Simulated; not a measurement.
**RuF3: reading a single point**

```
Ru F
1.0
     0.00000   -2.76912    4.06653
     2.25915   -1.60134   -4.06653
     3.09789    1.60134    4.06653
Ru F
2 6
Direct
  0.00000 0.00000 0.00000
  0.50000 0.50000 0.50000
  0.40000 0.90000 0.75000
  0.10000 0.25000 0.75000
  0.75000 0.60000 0.75000
  0.60000 0.10000 0.25000
  0.90000 0.75000 0.25000
  0.25000 0.40000 0.25000
```

Level: PBE, no spin polarisation; 420 eV; 6×6×6 Γ-centred mesh; cold occupations (width 0.069 eV); the program, fixed geometry.

(1) Is the cell too large or too small?

(2) What is the formation energy?

(3) Is there a gap?

(4) How is the charge shared?

Origin: a database entry at a rescaled volume. Caveats: many states at the Fermi level without spin polarisation, so a magnetic state may lie lower; the Fermi level lies in a narrow band between gaps, which spin or distortion may split; correlation that this level lacks may open a gap in such a compound; atoms or cell far from equilibrium.

## Answers

(1) The pressure is 10.6 GPa (compression positive), so with the atoms held at these fractions the cell would first expand.

(2) -1.52 eV an atom against the elements' usual phases (free molecules for gases, crystals otherwise, with no correction for O₂ or N₂), so it is bound against them; other compounds may still compete. Relaxing would lower it.

(3) It is a metal, with about 8.2 states/eV a cell as the mean within 0.25 eV of the Fermi level, mostly Ru d (77 %) and F p (21 %).

(4) Bader charges in e: Ru +1.75, F -0.58. In the mean Ru gives up most and F takes most.

Cost: the run behind this (8 atoms in its input) took 79 s of wall time on one thread (processor not recorded). The program was a development build.
